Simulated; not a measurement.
Te2Pd (Merenskyite), 3 atoms in the cell. Symmetry: P-3m1, No. 164, trigonal system. The conventional cell has a = 4.037 Å, b = 4.037 Å, c = 5.126 Å, α = 90.00°, β = 90.00°, γ = 120.00°. Around Te (site symmetry 3m) lie 3 Pd at 2.66 Å. Around Pd (site symmetry -3m) lie 6 Te at 2.66 Å. 

```yaml
Program: an electronic-structure code
Task: band structure
Functional: PBE
Potentials_or_basis: built-in PAW
Cutoff: "420 eV (not typed: the program's choice for these potentials)"
k_mesh: 8 × 8 × 5
Occupations: fermi-dirac, width 0.05 eV
Spin: no spin polarisation
Path: "[[\"G\", \"M\", \"K\", \"G\", \"A\", \"L\", \"H\", \"A\"], [\"L\", \"M\"], [\"K\", \"H\"]]"
Points_for_each_segment_of_the_path: 14
```

Potentials or basis: built-in PAW.

Launch:

```bash
$ dft run input.yaml --threads 2 --pin off --max-ram 5632MiB --backend cpu --events-out ev --progress --plain --runs-dir out
```

Hardware: 2 threads of Arm Neoverse V1, with other jobs on the host.

Q: Estimate the wall time of this run.

A: Run time: 6 s on 2 threads of Arm Neoverse V1 (shared host), peak memory 0.4 GiB. Counts: scf iterations 6, plane waves 1409, k points 40, bands 32.
